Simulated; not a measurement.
Computed with an electronic-structure code, not measured. Plane-wave DFT: an element X is put into a periodic supercell of the crystal below and the atoms relax. X is one of the candidates, and is told by the neutral defect's formation energy over the elements (uncorrected), its moments where the run had spin, and its relaxed neighbours, eight at most.

```
cell
1.0
    -1.8996    1.8996    4.8489
     1.8996   -1.8996    4.8489
     1.8996    1.8996   -4.8489
Ti O
2 4
Direct
  0.0000 0.0000 0.0000
  0.7500 0.2500 0.5000
  0.9565 0.4565 0.5000
  0.2065 0.2065 0.0000
  0.5435 0.0435 0.5000
  0.7935 0.7935 0.0000
```

- host atoms in supercell: 30
- functional: PBE
- wave cutoff: 420 eV
- k mesh: 2, 2, 2
- k shift: 0.5, 0.5, 0.5 mesh steps
- gaussian smearing: 0.02 eV
- start displacement: 0 angstrom
- electrons started on: no chosen atoms
- candidate elements: H, Al, Sc, Se, Zr, In
- found formation energy: 5.841 eV
- found largest move from host sites: 0.445 angstrom

```csv
supercell vector,supercell times a (host cell vectors),supercell times b (host cell vectors),supercell times c (host cell vectors)
A,-1,0,-2
B,0,-2,-1
C,-1,1,1
```

| change element | change kind | change place a (host cell vectors) | change place b (host cell vectors) | change place c (host cell vectors) |
| --- | --- | --- | --- | --- |
| X | on O | -1.0435 | 0.4565 | -0.5 |

```
found neighbour element  found neighbour distance (angstrom)
                     Ti                                2.316
                     Ti                                2.316
                     Ti                                2.404
                      O                                2.726
                      O                                2.726
                      O                                2.932
                      O                                2.932
                      O                                2.958
```

**Question.** Which element is X?

**Answer.** Se.

Caveats: the atoms kept the symmetry of the start, so a distorted state could lie lower; the supercell is small.

Cost: 4 timed runs behind this (inputs of 6 to 30 atoms) needed 1.6 to 54 s of wall time each, on 8 threads of Arm Neoverse V2. Among them: PBE single point (30 atoms), 1.6 s; PBE cell relaxation (6 atoms), 11 s; PBE relaxation (30 atoms), 54 s. Launch command: `dft run input.yaml --threads 8 --pin off --max-ram 16384MiB --backend cpu --events-out ev --progress --plain --runs-dir out`. This isn't a like-for-like benchmark. The machines were shared, so the times are rough. The program was a development build.
